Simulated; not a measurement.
# EuP (Fm-3m): U from its effects

The geometry is a structure from the Materials Project, held fixed and not relaxed.

Settings: PBE, 8×8×8 k mesh, Fermi–Dirac smearing of 0.05 eV. PAW means the program on its default frozen-core files. Site moments are integrated in spheres about the atoms.

The run was typed so:

```yaml
crystal:
  lattice:
    - [0.0, 2.9580733393, 2.9580733393]
    - [2.9580733393, 0.0, 2.9580733393]
    - [2.9580733393, 2.9580733393, 0.0]
  atoms:
    - { symbol: Eu, position: [0.0, 0.0, 0.0], spin: 7.0 }
    - { symbol: P, position: [0.5, 0.5, 0.5] }
magnetization:
  spin_polarized: true
kpoints:
  mp_grid: { grid: [8, 8, 8] }
scf:
  occupations: { method: fermi_dirac, width: 0.05 }
hamiltonian:
  xc: pbe
  pseudopotentials: { kind: paw }
output:
  forces: true
  stress: true
  eigenvalues: true
  hubbard: { sites: [{ species: Eu, l: f }] }
  populations: true
  write_density: true
  write_potential: true
  elf: true
  volumetric_format: npy
```

Command: `dft run input.yaml --threads 1 --pin off --max-ram 3072MiB --backend cpu --events-out ev --progress --plain --runs-dir out`

Dudarev's effective U acts on Eu f (Löwdin-orthogonalised free-atom orbitals, fully localised double counting); a gap of 0 means a metal on this mesh. Some of the runs:

```csv
U (eV),largest site moment (μB),gap (eV),Eu f electrons,pressure (GPa)
0,6.41,0.00,6.59,-1.5
4.5,6.64,0.00,6.79,1.4
```

Problem. Another run of the series gave largest site moment (μB) = 6.57, gap (eV) = 0.00, Eu f electrons = 6.71, pressure (GPa) = 0.5. Which U did it use?
A. 7
B. 1.5
C. 3

Solution. C. U (eV) = 3.

The whole series:

```json
{"U (eV)": "0", "largest site moment (μB)": "6.41", "gap (eV)": "0.00", "Eu f electrons": "6.59", "pressure (GPa)": "-1.5"}
{"U (eV)": "1.5", "largest site moment (μB)": "6.49", "gap (eV)": "0.00", "Eu f electrons": "6.64", "pressure (GPa)": "-0.5"}
{"U (eV)": "3", "largest site moment (μB)": "6.57", "gap (eV)": "0.00", "Eu f electrons": "6.71", "pressure (GPa)": "0.5"}
{"U (eV)": "4.5", "largest site moment (μB)": "6.64", "gap (eV)": "0.00", "Eu f electrons": "6.79", "pressure (GPa)": "1.4"}
{"U (eV)": "7", "largest site moment (μB)": "6.74", "gap (eV)": "0.00", "Eu f electrons": "6.88", "pressure (GPa)": "2.8"}
```

Spin–orbit coupling is left out although heavy atoms are present. With open f shells a run can end in a state that isn't the lowest. None of this fixes the real material's magnetic order: only patterns that fit the cell were computed, at zero temperature, with a functional that can overstate moments.

Time and hardware: 5 timed runs behind this (inputs of 2 atoms) took 6.8 s to 2.3 min of wall time each (median 43 s), on one thread of Arm Neoverse V1. The hosts were shared, and the program was a development build.
